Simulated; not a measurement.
Method: DFT PBE, scalar-relativistic, plane waves, PAW. Settings: cutoff 420 eV, Γ-centred meshes spaced at most about 0.3 Å⁻¹, and about 0.25 Å⁻¹ or finer for metals (2π included), Gaussian smearing. No spin polarisation.

Temperature and zero-point effects are left out.

Problem. Which of these relaxed structures of SiC is the lowest in energy?
1.

```xyz
4
Lattice="1.2625 -5.8898 0.0000 1.2625 5.8898 0.0000 0.0000 0.0000 3.0817" Properties=species:S:1:pos:R:3 pbc="T T T"
Si    1.2625    4.6290    1.5408
Si    1.2625   -4.6290    1.5408
C     1.2625    3.3391    0.0000
C     1.2625   -3.3391    0.0000
```

2.

```xyz
2
Lattice="1.5492 0.8944 3.6368 -1.5492 0.8944 3.6368 0.0000 -1.7889 3.6368" Properties=species:S:1:pos:R:3 pbc="T T T"
Si    0.0000    0.0000    9.1065
C     0.0000    0.0000    1.8034
```

3.

```xyz
8
Lattice="5.8743 0.0000 0.0000 0.0000 3.1410 0.0000 0.0000 0.0000 5.1972" Properties=species:S:1:pos:R:3 pbc="T T T"
Si    4.9396    2.3558    2.1041
Si    3.8718    0.7853    4.7027
Si    2.0025    2.3558    0.4945
Si    0.9347    0.7853    3.0932
C     4.8551    0.7853    3.1475
C     3.9564    2.3558    0.5489
C     1.9179    0.7853    4.6484
C     1.0192    2.3558    2.0497
```

Solution. 3. The next of these, cell 2, lies 0.31 eV/atom higher. Forms: cell 3 Pnma; cell 2 R3m; cell 1 Cmmm. Counting C atoms around Si (those within 1.25 times the shortest such distance or 1.15 times the sum of covalent radii): cell 3 has Si 4; cell 2 has Si 3; cell 1 has Si 2. Cell 1 holds Si–Si chains (shortest 2.52 Å) and C–C chains (shortest 1.49 Å) (bonds between like non-metal atoms; other contacts aren't counted). All come from invented guesses. The lowest form computed isn't among them: it has space group P6_3mc (No. 186), 10.5 Å³/atom, is reached from a Materials Project cell and lies 187 meV/atom below the best shown.

No dispersion correction is applied, so the spacing and binding between layers, chains or molecules are poorly described (R3m), and this can change margins and order among such cells. Cells relaxed within their symmetry can be saddle points. Some candidate types were left out of the draw beforehand, so a known form may be missing.
